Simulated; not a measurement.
# C (Diamond): lattice vibrations and screening, part 2 of 2

The task, for C (Diamond): relax the cell, relax to small forces and stress and get the zone-centre modes.

DFT PBE, scalar-relativistic, plane waves, PAW.

## (4) Tight relaxation for the response runs

The response runs start from a cell at rest, found with their own mesh and filling of the bands.

input.yaml

```yaml
crystal:
  lattice:
    - [0.0, 1.7857368675, 1.7857368675]
    - [1.7857368675, 0.0, 1.7857368675]
    - [1.7857368675, 1.7857368675, 0.0]
  atoms:
    - { symbol: C, position: [0.0, 0.0, 0.0] }
    - { symbol: C, position: [0.25, 0.25, 0.25] }
basis:
  ecutwfc: 420
kpoints:
  mp_grid: { grid: [12, 12, 12] }
hamiltonian:
  xc: pbe
scf:
  occupations: { method: fixed }
output:
  forces: true
  stress: true
  eigenvalues: true
relax:
  adjacent_minimum: "off"
  f_tol: 0.001
  max_steps: 60
  cell: { stress_tol: 0.01 }
```

The run is started by

```bash
> dft run input.yaml --threads 1 --pin off --max-ram 2560MiB --backend cpu --events-out ev --progress --plain --runs-dir out
```

Standard output:

```text
Warning: RAYON_NUM_THREADS=1 ignored (pool sized by the plan → 1); use --threads N
Engine: dft, aarch64-unknown-linux-gnu
Pseudopotentials: kind: paw
Pseudopotential: C, paw, valence charge 4, recommended cutoff 420 eV (normal), C.paw
Functional definition: PBE
  parameter kappa = 0.804
  parameter beta = 0.06672455060314922
  exchange = pbe_x(kappa = kappa, mu = beta*pi^2/3)
  correlation = pbe_c(beta = beta)
Crystal: 2 atoms, lattice volume = 11.389 Å³
Basis set: ecut = 420 eV, 229 PW (Γ), exchange–correlation on 36×36×36 points (8 copies of the dense FFT grid, shifted against one another)
Bands: 8, of which v1, the nominal top of the filled ones, is band 4 counted from 1 (3 counted from 0)
Symmetry: 48 space group operations
Space group: Fd-3m (ITA 227), of the structure as read, at distance tolerance 2.2e-5 Å
k-points: 72 of 1728
Non-local potential: C, projectors of the file, l = 0: 2, l = 1: 2, l = 2: 1
PAW form: soft (Blöchl's): semilocal exchange-correlation on the pseudo side does not see the compensation charge
PAW one-centre angular grid: C, 110 points (default); XC on 64 Gauss nodes
Initial density: superposition of atomic densities (neutral atoms: chi_scale 0, normalization atom), corrected by the library's trained network
Initial wavefunctions: pseudopotential atomic-orbital guess
Functional: x = pbe(κ = 0.804, μ = 0.2195149727645171), c = pbe(β = 0.06672455060314922)
SCF iter   1: F=—  HF=-501.615687 eV  |F-HF|=—  |Δ(HF+E_count)|=         —  Δρ=1.80e-3  dr2=1.12e-4  ethr=1.77e-3  ⟨swp⟩=3.9  Hψ=3430  notcnv=0  defer=112
preconditioner: auto → none  [insulator: Δε(μ)=4.160 eV  Ē_g=19.573 eV  n_scr=0 (ndim 8)  ℏωp=31.1 eV  f_vac=0.000  ε∞_Penn≈3.5]
SCF iter   2: F=—  HF=-501.615697 eV  |F-HF|=—  |Δ(HF+E_count)|=   9.28e-6  Δρ=8.84e-4  dr2=2.33e-5  ethr=1.39e-6  ⟨swp⟩=2.2  Hψ=1439  notcnv=0  defer=135
SCF iter   3: F=—  HF=-501.615749 eV  |F-HF|=—  |Δ(HF+E_count)|=   5.27e-5  Δρ=9.18e-5  dr2=5.98e-7  ethr=2.92e-7  ⟨swp⟩=2.2  Hψ=923  notcnv=0  defer=117
iter 4 did not close the SCF: its close was put off for the readings that it lacked (scf_convergence_deferred on its scf_iter line)
SCF iter   4: F=-501.615749 eV  HF=-501.615749 eV  |F-HF|=1.57e-8  |Δ(HF+E_count)|=   8.48e-8  Δρ=3.06e-5  dr2=6.44e-8  ethr=7.48e-9  ⟨swp⟩=2.0  Hψ=861  notcnv=0  defer=111
iter 5 did not close the SCF: its close was put off for the readings that it lacked (scf_convergence_deferred on its scf_iter line)
SCF iter   5: F=-501.615749 eV  HF=-501.615749 eV  |F-HF|=1.63e-9  |Δ(HF+E_count)|=   6.49e-9  Δρ=8.35e-6  dr2=5.04e-9  ethr=8.06e-10  ⟨swp⟩=2.0  Hψ=849  notcnv=0  defer=117
SCF iter   6: F=-501.615749 eV  HF=-501.615749 eV  |F-HF|=3.97e-11  |Δ(HF+E_count)|=  8.72e-10  Δρ=1.17e-6  dr2=1.05e-10  ethr=6.30e-11  ⟨swp⟩=3.2  Hψ=2765  notcnv=0
SCF 1 converged in 6 iterations: F = -501.615749 eV  dr2 = 1.05e-10
relax step   1: F+E_penalty+E_count = -501.61574928 eV  Δ(F+E_penalty+E_count) = +0.000e0 eV  max|allowed force component| = 1.850e-17 eV/Å  Δτ_max = 0.0000 Å  P = +0.043 GPa  Ω = 11.389 Å³  (6 SCF iters, dr2 threshold 1.00e-7 eV, accepted)
Crystal: 2 atoms, lattice volume = 11.390 Å³
Initial density: handed on by an earlier stage of this run
Initial wavefunctions: those handed on with the density
iter 1 solved again at ethr=2.58e-10 eV; its pass at ethr=3.10e-3 eV (dr2=2.07e-8 eV) is discarded
SCF iter   1: F=—  HF=-501.615745 eV  |F-HF|=—  |Δ(HF+E_count)|=         —  Δρ=1.43e-5  dr2=1.99e-8  ethr=2.58e-10  ⟨swp⟩=1.0  Hψ=3758  notcnv=0
preconditioner: auto → none  [insulator: Δε(μ)=4.151 eV  Ē_g=19.571 eV  n_scr=0 (ndim 8)  ℏωp=31.1 eV  f_vac=0.000  ε∞_Penn≈3.5]
SCF iter   2: F=-501.615745 eV  HF=-501.615745 eV  |F-HF|=7.90e-10  |Δ(HF+E_count)|=   3.14e-7  Δρ=5.16e-6  dr2=2.71e-9  ethr=5.90e-11  ⟨swp⟩=2.5  Hψ=2032  notcnv=0
SCF 2 converged in 2 iterations: F = -501.615745 eV  dr2 = 2.71e-9
relax step   2: F+E_penalty+E_count = -501.61574495 eV  Δ(F+E_penalty+E_count) = +4.328e-6 eV  max|allowed force component| = 1.365e-16 eV/Å  Δτ_max = 0.0000 Å  P = +0.017 GPa  Ω = 11.390 Å³  energy of the carried Pulay correction = -4.457e-6 eV  (2 SCF iters, dr2 threshold 4.72e-9 eV, accepted)
iter 1 solved again at ethr=2.96e-10 eV; its pass at ethr=3.10e-3 eV (dr2=2.37e-8 eV) is discarded
SCF iter   1: F=—  HF=-501.615742 eV  |F-HF|=—  |Δ(HF+E_count)|=         —  Δρ=1.53e-5  dr2=2.31e-8  ethr=2.96e-10  ⟨swp⟩=1.0  Hψ=3758  notcnv=0
preconditioner: auto → none  [insulator: Δε(μ)=4.151 eV  Ē_g=19.570 eV  n_scr=0 (ndim 8)  ℏωp=31.1 eV  f_vac=0.000  ε∞_Penn≈3.5]
SCF iter   2: F=—  HF=-501.615742 eV  |F-HF|=—  |Δ(HF+E_count)|=   3.13e-7  Δρ=5.60e-6  dr2=3.22e-9  ethr=2.89e-10  ⟨swp⟩=2.0  Hψ=807  notcnv=0
SCF iter   3: F=-501.615742 eV  HF=-501.615742 eV  |F-HF|=1.93e-11  |Δ(HF+E_count)|=  4.78e-10  Δρ=5.51e-7  dr2=1.29e-11  ethr=9.38e-12  ⟨swp⟩=4.0  Hψ=1728  notcnv=0
SCF 3 converged in 3 iterations: F = -501.615742 eV  dr2 = 1.29e-11
relax step   3: F+E_penalty+E_count = -501.61574202 eV  Δ(F+E_penalty+E_count) = +2.933e-6 eV  max|allowed force component| = 9.252e-17 eV/Å  Δτ_max = 0.0000 Å  P = -0.001 GPa  Ω = 11.390 Å³  energy of the carried Pulay correction = -7.414e-6 eV  (3 SCF iters, dr2 threshold 7.50e-10 eV, accepted)
Initial wavefunctions: pseudopotential atomic-orbital guess (no wavefunctions were taken with the density)
iter 1 solved again at ethr=1.03e-8 eV; its pass at ethr=3.10e-3 eV (dr2=8.21e-7 eV) is discarded
SCF iter   1: F=—  HF=-501.615742 eV  |F-HF|=—  |Δ(HF+E_count)|=         —  Δρ=5.73e-7  dr2=1.29e-11  ethr=1.03e-8  ⟨swp⟩=2.5  Hψ=5030  notcnv=0  defer=121
eigensolver tolerance schedule: the retry pair's looser diagonalisation over-reported the residual by 63599.92 of it (diagonalisation noise at 0.27 of the residual, at the tolerance the schedule requests for it); recorded, not acted on — ethr = c·dr2/N_el stays at c = 1.0e-1
SCF iter   2: F=—  HF=-501.615742 eV  |F-HF|=—  |Δ(HF+E_count)|=   3.19e-7  Δρ=2.83e-7  dr2=4.46e-12  ethr=1.61e-13 (applied; sched 1.00e-12)  ⟨swp⟩=2.9  Hψ=1017  notcnv=0  defer=121
SCF iter   3: F=-501.615742 eV  HF=-501.615742 eV  |F-HF|=2.84e-13  |Δ(HF+E_count)|=  6.71e-12  Δρ=6.95e-8  dr2=1.92e-13  ethr=1.00e-12  ⟨swp⟩=5.9  Hψ=3288  notcnv=0
SCF 4 converged in 3 iterations: F = -501.615742 eV  dr2 = 1.92e-13
relax step   4: F+E_penalty+E_count = -501.61574202 eV  Δ(F+E_penalty+E_count) = -6.821e-13 eV  max|allowed force component| = 2.128e-16 eV/Å  Δτ_max = 0.0000 Å  P = +0.000 GPa  Ω = 11.390 Å³  stress off target by 4.76e-5 GPa  SCF on the basis re-selected at this cell (its energy is not comparable with the rows above)  (3 SCF iters)
basis re-selected at this cell: Δ(F+E_penalty+E_count) = -6.821e-13 eV, ΔP = +0.001 GPa vs the last step (what re-selecting the basis moved, of the pressure what is left beyond the Pulay correction that the steps carried, after the strain that the cell walked since its last selection, with what the two solves' SCF thresholds leave and, on support functions, any second-order correction that the steps lacked; it is no measure of the basis error at this ecutwfc). This SCF's stress stands 4.76e-5 GPa from its target on what of the cell is left free (relax.cell.stress_tol is 1.00e-2 GPa) and its largest allowed force component is 2.13e-16 eV/Å (relax.f_tol is 1.00e-3 eV/Å): within both
SCF converged after 3 iterations
Free energy (F): -501.615742 eV
Harris-Foulkes:  -501.615742 eV  (|F-HF|=2.84e-13)
Internal energy: -501.615742 eV  (E = F + TS)
E sigma→0 (E₀):  -501.615742 eV
Fermi energy:    13.243174 eV
--- Per-component energies (eV) ---
  E_band       = 34.319216
  E_kinetic    = 184.255076
  E_local      = -122.697611  (includes V_loc(G=0)·N_el)
  E_nonlocal   = 53.267155
  E_hartree    = 26.825545
  E_xc         = -97.358434
  E_vxc        = -120.861215  (∫ρ·V_xc dr)
  E_paw        = -198.418913  (= ΣΔE_a)
  E_vpaw       = -13.295295  (= ΣTr[D̂ρ^β])
  E_aug_tail   = 0.000018  (compensation charges beyond the density's cutoff)
  E_ewald      = -347.488578
  E_smearing   = -0.000000  (= −TS)
  E_closure    = -0.000000  (closes the sum)
  Σ components = -501.615742   (vs F -501.615742, Δ=0.00e0)
--- Forces (eV/Å), atoms counted from 1 ---
  atom   1  C      0.00000000    -0.00000000    -0.00000000
  atom   2  C     -0.00000000    -0.00000000     0.00000000
  max |Σ_I F_I| component: 7.40e-17 eV/Å
--- Stress (GPa, compression-positive) ---
        0.000048      -0.000000      -0.000000
       -0.000000       0.000048      -0.000000
       -0.000000      -0.000000       0.000048
  P = ⅓ Tr σ = 0.0000 GPa (0.000 kbar)
--- Band table (eV; the first three rows and the last of 72) ---
  k-point 0: bands = ["-8.1813", "13.2432", "13.2432", "13.2432", "18.8257", "18.8257", "18.8257", "26.4282"]
  k-point 1: bands = ["-7.9896", "12.0193", "12.9208", "12.9208", "19.2465", "19.2465", "19.5354", "26.5979"]
  k-point 2: bands = ["-7.4169", "9.4960", "12.2213", "12.2213", "20.1610", "20.1610", "20.6090", "27.0877"]
  k-point 71: bands = ["1.2883", "1.2883", "4.9510", "4.9510", "23.8477", "23.8477", "25.4941", "25.4941"]
--- Relaxed structure (3 steps of the walk, 3 accepted, 1 SCFs on fresh bases) ---
  F+E_penalty+E_count = -501.61574202 eV   max|allowed force component| = 2.128e-16 eV/Å   (the final SCF, on the basis selected at the relaxed cell)
  cell:  # Å, volume = 11.3901 Å³
    - [-1.9903797003498398e-35, 1.7857964164634206, 1.7857964164634206]
    - [1.7857964164634206, -5.334217596937569e-35, 1.7857964164634206]
    - [1.7857964164634206, 1.7857964164634206, -1.6719189482938653e-34]
  atoms:
    - { symbol: C, position: [-5.055502173147112e-36, 5.055502173147112e-36, -7.583253259720669e-36] }
    - { symbol: C, position: [0.25, 0.25, 0.25] }
```

Wall time 2.7 s (1 thread of Arm Neoverse V1, shared host); peak memory 0.25 GiB.

Relaxation path:

```
step  E - E(step 1) (eV/cell)  largest force component (eV/Å)  pressure (GPa)  volume (Å³)
   1                   0.0000                          0.0000            0.04        11.39
   2                   0.0000                          0.0000            0.02        11.39
   3                   0.0000                          0.0000            0.00        11.39
   4                   0.0000                          0.0000            0.00        11.39
```

Step 1 is the start. Step 4 repeats the geometry before it on a plane-wave basis chosen anew for that cell, so its energy need not be comparable with the rows above.

Lengths and angles in the start's conventional setting:

|  | before | after | change |
| --- | --- | --- | --- |
| a (Å) | 3.571 | 3.572 | 0.0 % |
| b (Å) | 3.571 | 3.572 | 0.0 % |
| c (Å) | 3.571 | 3.572 | 0.0 % |
| volume (Å³/atom) | 5.69 | 5.70 | 0.0 % |
| shortest distance (Å) | 1.546 | 1.547 | 0.0 % |
| space group (0.01 Å) | Fd-3m | Fd-3m | same |

Forces and stress were held to the start's 48 operations: a distortion of lower symmetry was not tested.

## (5) Phonons at the zone centre

input.yaml

```yaml
crystal:
  lattice:
    - [0.0, 1.7857964165, 1.7857964165]
    - [1.7857964165, 0.0, 1.7857964165]
    - [1.7857964165, 1.7857964165, 0.0]
  atoms:
    - { symbol: C, position: [0.0, 0.0, 0.0] }
    - { symbol: C, position: [0.25, 0.25, 0.25] }
basis:
  ecutwfc: 420
kpoints:
  mp_grid: { grid: [12, 12, 12] }
hamiltonian:
  xc: pbe
scf:
  occupations: { method: fixed }
output:
  eigenvalues: true
phonons:
  method: dfpt
  dielectric: true
  rigid_motions: translations
  raman: true
  eigenvectors: true
```

The run is started by

```bash
> dft run input.yaml --threads 1 --pin off --max-ram 2560MiB --backend cpu --events-out ev --progress --plain --runs-dir out
```

Standard output:

```text
Warning: RAYON_NUM_THREADS=1 ignored (pool sized by the plan → 1); use --threads N
Engine: dft, aarch64-unknown-linux-gnu
Pseudopotentials: kind: paw
Pseudopotential: C, paw, valence charge 4, recommended cutoff 420 eV (normal), C.paw
Functional definition: PBE
  parameter kappa = 0.804
  parameter beta = 0.06672455060314922
  exchange = pbe_x(kappa = kappa, mu = beta*pi^2/3)
  correlation = pbe_c(beta = beta)
Crystal: 2 atoms, lattice volume = 11.390 Å³
Basis set: ecut = 420 eV, 229 PW (Γ), exchange–correlation on 40×40×40 points (8 copies of the dense FFT grid, shifted against one another)
Bands: 8, of which v1, the nominal top of the filled ones, is band 4 counted from 1 (3 counted from 0)
Symmetry: 48 space group operations
k-points: 280 of 1728 (irreducible under 4 space group operations, time reversal used)
Non-local potential: C, projectors of the file, l = 0: 2, l = 1: 2, l = 2: 1
PAW form: soft (Blöchl's): semilocal exchange-correlation on the pseudo side does not see the compensation charge
PAW one-centre angular grid: C, 110 points (default); XC on 64 Gauss nodes
Initial density: superposition of atomic densities (neutral atoms: chi_scale 0, normalization atom), corrected by the library's trained network
Initial wavefunctions: pseudopotential atomic-orbital guess
Functional: x = pbe(κ = 0.804, μ = 0.2195149727645171), c = pbe(β = 0.06672455060314922)
SCF iter   1: F=—  HF=-501.615651 eV  |F-HF|=—  |Δ(HF+E_count)|=         —  Δρ=1.80e-3  dr2=1.13e-4  ethr=1.77e-3  ⟨swp⟩=3.9  Hψ=13331  notcnv=0  defer=451
preconditioner: auto → none  [insulator: Δε(μ)=4.159 eV  Ē_g=19.571 eV  n_scr=0 (ndim 8)  ℏωp=31.1 eV  f_vac=0.000  ε∞_Penn≈3.5]
SCF iter   2: F=—  HF=-501.615690 eV  |F-HF|=—  |Δ(HF+E_count)|=   3.91e-5  Δρ=8.83e-4  dr2=2.32e-5  ethr=1.41e-6  ⟨swp⟩=2.3  Hψ=5668  notcnv=0  defer=533
SCF iter   3: F=—  HF=-501.615742 eV  |F-HF|=—  |Δ(HF+E_count)|=   5.15e-5  Δρ=9.10e-5  dr2=5.48e-7  ethr=2.90e-7  ⟨swp⟩=2.1  Hψ=3586  notcnv=0  defer=459
SCF iter   4: F=—  HF=-501.615742 eV  |F-HF|=—  |Δ(HF+E_count)|=   3.35e-7  Δρ=2.96e-5  dr2=5.94e-8  ethr=6.84e-9  ⟨swp⟩=2.0  Hψ=3348  notcnv=0
SCF iter   5: F=—  HF=-501.615742 eV  |F-HF|=—  |Δ(HF+E_count)|=   5.95e-9  Δρ=7.72e-6  dr2=4.25e-9  ethr=7.43e-10  ⟨swp⟩=2.0  Hψ=3338  notcnv=0
SCF iter   6: F=-501.615742 eV  HF=-501.615742 eV  |F-HF|=2.90e-11  |Δ(HF+E_count)|=  8.29e-10  Δρ=1.01e-6  dr2=7.72e-11  ethr=1.25e-12  ⟨swp⟩=5.5  Hψ=13670  notcnv=0
SCF 1 converged in 6 iterations: F = -501.615742 eV  dr2 = 7.72e-11
NSCF: frozen V_eff on 1 k-points
DFPT response loops at Γ: preconditioner auto → none (the input reference at scf.mixing.eps_inf says where Resta's filter doesn't serve); β = 0.50; Broyden in place of MSR1
── the response to a field inside a basis, on 12×12×12 k-points: an SCF that follows is theirs, and a resumed run solves both again ──
Bands: 5, of which v1, the nominal top of the filled ones, is band 4 counted from 1 (3 counted from 0)
k-points: 182
Initial density: handed on by an earlier stage of this run
Initial wavefunctions: pseudopotential atomic-orbital guess (no wavefunctions were taken with the density)
Eigensolver: Dense (182 Hₖ)
SCF iter   1: F=—  HF=-501.620158 eV  |F-HF|=—  |Δ(HF+E_count)|=         —  Δρ=7.88e-4  dr2=1.03e-5  ethr=1.00e-1
preconditioner: auto → none  [insulator: Δε(μ)=4.283 eV  Ē_g=15.957 eV  n_scr=0 (ndim 8)  ℏωp=31.1 eV  f_vac=0.000  ε∞_Penn≈4.8]
SCF iter   2: F=—  HF=-501.620168 eV  |F-HF|=—  |Δ(HF+E_count)|=   9.15e-6  Δρ=3.92e-4  dr2=2.31e-6  ethr=1.29e-7
SCF iter   3: F=—  HF=-501.620171 eV  |F-HF|=—  |Δ(HF+E_count)|=   3.69e-6  Δρ=2.32e-5  dr2=9.29e-9  ethr=2.89e-8
SCF iter   4: F=-501.620171 eV  HF=-501.620171 eV  |F-HF|=5.02e-11  |Δ(HF+E_count)|=   1.70e-8  Δρ=1.15e-6  dr2=4.76e-11  ethr=1.16e-10
SCF 1 converged in 4 iterations: F = -501.620171 eV  dr2 = 4.76e-11
DFPT response loops at Γ: mixed as the last ones told, above
DFPT response loops at Γ: mixed as the last ones told, above
SCF converged after 6 iterations
Free energy (F): -501.615742 eV
Harris-Foulkes:  -501.615742 eV  (|F-HF|=2.90e-11)
Internal energy: -501.615742 eV  (E = F + TS)
E sigma→0 (E₀):  -501.615742 eV
Fermi energy:    13.243164 eV
--- Per-component energies (eV) ---
  E_band       = 34.319155
  E_kinetic    = 184.255101
  E_local      = -122.697663  (includes V_loc(G=0)·N_el)
  E_nonlocal   = 53.267173
  E_hartree    = 26.825562
  E_xc         = -97.358438
  E_vxc        = -120.861219  (∫ρ·V_xc dr)
  E_paw        = -198.418918  (= ΣΔE_a)
  E_vpaw       = -13.295307  (= ΣTr[D̂ρ^β])
  E_aug_tail   = 0.000018  (compensation charges beyond the density's cutoff)
  E_ewald      = -347.488578
  E_smearing   = -0.000000  (= −TS)
  E_closure    = 0.000000  (closes the sum)
  Σ components = -501.615742   (vs F -501.615742, Δ=0.00e0)
--- Band table (eV; the first three rows and the last of 280) ---
  k-point 0: bands = ["-8.1813", "13.2432", "13.2432", "13.2432", "18.8257", "18.8257", "18.8257", "26.4282"]
  k-point 1: bands = ["-7.9896", "12.0193", "12.9208", "12.9208", "19.2465", "19.2465", "19.5354", "26.5979"]
  k-point 2: bands = ["-7.4169", "9.4960", "12.2212", "12.2212", "20.1610", "20.1610", "20.6090", "27.0877"]
  k-point 279: bands = ["1.2883", "1.2883", "4.9509", "4.9509", "23.8477", "23.8477", "25.4941", "25.4941"]
--- Phonons (Γ-DFPT): 1 representative perturbation + reference, on 280 of 1728 k-points (Σ response iterations 3) ---
  k mesh reduced under 4 symmetry operations, with k and −k counted as one. Each operation leaves every solved perturbation unchanged. A smaller set is not considered because the run solves the response to a homogeneous field
  ASR residual: 2.464e-4 → 0.000e0 eV/Å²; symmetrization residual: 4.974e-14 eV/Å²
  ASR residual per site (eV/Å²): 2.46e-4 2.46e-4
  Γ frequencies (cm⁻¹): 0.00 0.00 0.00 1289.91 1289.91 1289.91
  ε∞ (high-frequency dielectric tensor):
        5.850205     0.000000     0.000000
        0.000000     5.850205    -0.000000
        0.000000    -0.000000     5.850205
  ε⁰ (static dielectric tensor: ions relaxed, cell fixed):
        5.850205     0.000000     0.000000
        0.000000     5.850205    -0.000000
        0.000000    -0.000000     5.850205
  ε⁰ − ε∞ (ionic part):
        0.000000     0.000000     0.000000
        0.000000     0.000000    -0.000000
        0.000000    -0.000000     0.000000
  softest optical mode at Γ: 1289.91 cm⁻¹; the repairs (sum rule, projections) moved no ω² at Γ by more than (2.36 cm⁻¹)²
  Born effective charges Z* (e; rows j = field, columns β = displacement):
    site 0:
        -0.00000   -0.00000    0.00000
         0.00000    0.00000    0.00000
        -0.00000   -0.00000   -0.00000
    site 1:
         0.00000    0.00000   -0.00000
         0.00000    0.00000   -0.00000
         0.00000    0.00000    0.00000
  Z* charge neutrality: 3.554e-4 e pre-enforcement
  solved inside a basis spanned on kpoints, on 12×12×12 k-points transformed towards the longest dipole: ε∞ is read to err by 1.5e-2, Z* by 4.3e-3 e (field_mesh: kpoints solves on kpoints)
  Raman tensors (in the event stream and the table raman_tensors.tsv): an entry may err by 1.2e-3 Å², one of the second-order susceptibility by 5.9e-20 pm/V (basis, points and sum rule); their sum over the sites missed zero by 8.882e-16 Å² ahead of its enforcement
  optical modes at Γ without the LO–TO term, one row a degenerate level:
      ω (cm⁻¹)  modes    IR ((D/Å)²/amu)  static Raman (Å⁴/amu)  depolarisation
       1289.91      3             0.0000               236.8510           0.750
  optical modes at Γ + LO–TO along q̂ = [1.0000, 0.0000, 0.0000]:
      ω (cm⁻¹)  modes    IR ((D/Å)²/amu)  static Raman (Å⁴/amu)  depolarisation
       1289.91      3             0.0000               236.8510           0.750
  optical modes at Γ + LO–TO along q̂ = [0.0000, 1.0000, 0.0000]:
      ω (cm⁻¹)  modes    IR ((D/Å)²/amu)  static Raman (Å⁴/amu)  depolarisation
       1289.91      3             0.0000               236.8510           0.750
  optical modes at Γ + LO–TO along q̂ = [0.0000, 0.0000, 1.0000]:
      ω (cm⁻¹)  modes    IR ((D/Å)²/amu)  static Raman (Å⁴/amu)  depolarisation
       1289.91      3             0.0000               236.8510           0.750
```

It took 1.9 min on 1 thread of Arm Neoverse V1, shared host; peak memory 0.7 GiB.

Optical levels at the zone centre, without the three acoustic modes and without the macroscopic field of LO modes (i: imaginary):

| cm⁻¹ | THz | modes | IR intensity ((D/Å)²/amu) | Raman activity (Å⁴/amu) |
| --- | --- | --- | --- | --- |
| 1290 | 38.67 | 3 | 0.00 | 236.9 |

Displacements in the lowest optical mode (1290 cm⁻¹), eigenvector over the root of the mass, scaled so that the longest move is 1. It is one member of a degenerate level, so its direction within the level is arbitrary.

| atom | x | y | z |
| --- | --- | --- | --- |
| C1 | 0.21 | 0.00 | -0.98 |
| C2 | -0.21 | 0.00 | 0.98 |

Born effective charges (e), diagonal parts, one row a distinct site:

| atom | Z*xx | Z*yy | Z*zz | mean |
| --- | --- | --- | --- | --- |
| C1 | 0.00 | 0.00 | 0.00 | 0.00 |

## (6) Results

This closing draws on all 2 parts. Changes of volume or cell count from the first structure of part 1.

| quantity | value |
| --- | --- |
| relaxed cell (conventional) | a = 3.572 Å, b = 3.572 Å, c = 3.572 Å, α = 90.00°, β = 90.00°, γ = 90.00° |
| space group (0.01 Å) | Fd-3m (No. 227) |
| volume | 5.70 Å³/atom |
| optical modes at Γ | 1290 cm⁻¹ |
| ε∞, principal values | 5.85 |
| ε0 with the ions free | 5.9 |
| mean Born charges | C +0.00 e |

**Reading.** The volume hardly moved (+0.4 %). Measured lattice constant a of C: 3.567 Å (powder; quoted in “Characterization of the Materials Synthesized by High Pressure-High Temperature Treatment of a Polymer Derived t-BC2N Ceramic”, 2011, pmc:5448883). This calculation gives 3.572 Å (+0.1 %). That is the cell relaxed with PBE, without thermal expansion or zero-point motion. No zone-centre mode is imaginary. That tests stability at Γ alone. Of the static screening, 0 % comes from the ions' motion. Measured lines, each beside the nearest calculated frequency (matched by position alone): 1331 measured, 1290 calculated cm⁻¹; the first is 1330.6 cm⁻¹ (300 K; “Orientation Dependence of Cathodoluminescence and Photoluminescence Spectroscopy of Defects in Chemical-Vapor-Deposited Diamond Microcrystal”, 2020, pmc:7730111).
